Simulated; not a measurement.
# How the vibrations of CaF2 change with volume

Theory: DFT LDA, scalar-relativistic, plane waves, PAW. Cutoff 420 eV, 8×8×8 k-points (Γ-centred), fixed occupations. No spin polarisation. Phonons by linear response, acoustic sum rule imposed.

Equilibrium structure at this level:
```
Ca F
1.0
     0.00000    2.66299    2.66299
     2.66299    0.00000    2.66299
     2.66299    2.66299    0.00000
Ca F
1 2
Direct
  0.00000 0.00000 0.00000
  0.25000 0.25000 0.25000
  0.75000 0.75000 0.75000
```

Cells at 0.98 and 1.02 times the equilibrium volume were relaxed in shape and atoms as far as symmetry leaves them free; γ = −d ln ν / d ln V, modes matched by rank.

(1) Give the optical frequencies at Γ without the LO field (cm⁻¹) at the three volumes and the mode Grüneisen parameters.

(2) What pressures hold the two strained cells, and what bulk modulus follows?

(3) How does the gap respond?

(4) And the dielectric constants (a third of the trace)?

Answers

(1)
| 0.98 V | V | 1.02 V | γ | degeneracy |
| --- | --- | --- | --- | --- |
| 292 | 278 | 263 | 2.58 | 3 |
| 350 | 339 | 328 | 1.64 | 3 |

(2) 2.14 GPa at 0.98 V and -1.92 GPa at 1.02 V, so B = −dP/d ln V ≈ 101 GPa.

(3) It is 7.51, 7.38 and 7.26 eV at 0.98, 1 and 1.02 V: dE_g/d ln V = -6.2 eV.

(4) ε∞: 2.38, 2.37, 2.36; ε0: 6.9, 7.3, 7.7, in order of rising volume.

Wall-clock times, where recorded: LDA single point (2 runs, 3 atoms), 0.94 to 1.1 s each on one thread of Intel Xeon Platinum 8375C (Ice Lake); LDA cell relaxation (3 atoms), 6.5 s on one thread of Arm Neoverse N1; LDA phonon run (3 runs), 21 to 32 s each on one thread of Intel Xeon Platinum 8375C (Ice Lake). Each time covers all that its run computed. The hosts were shared, so the times are rough. The program was a development build.
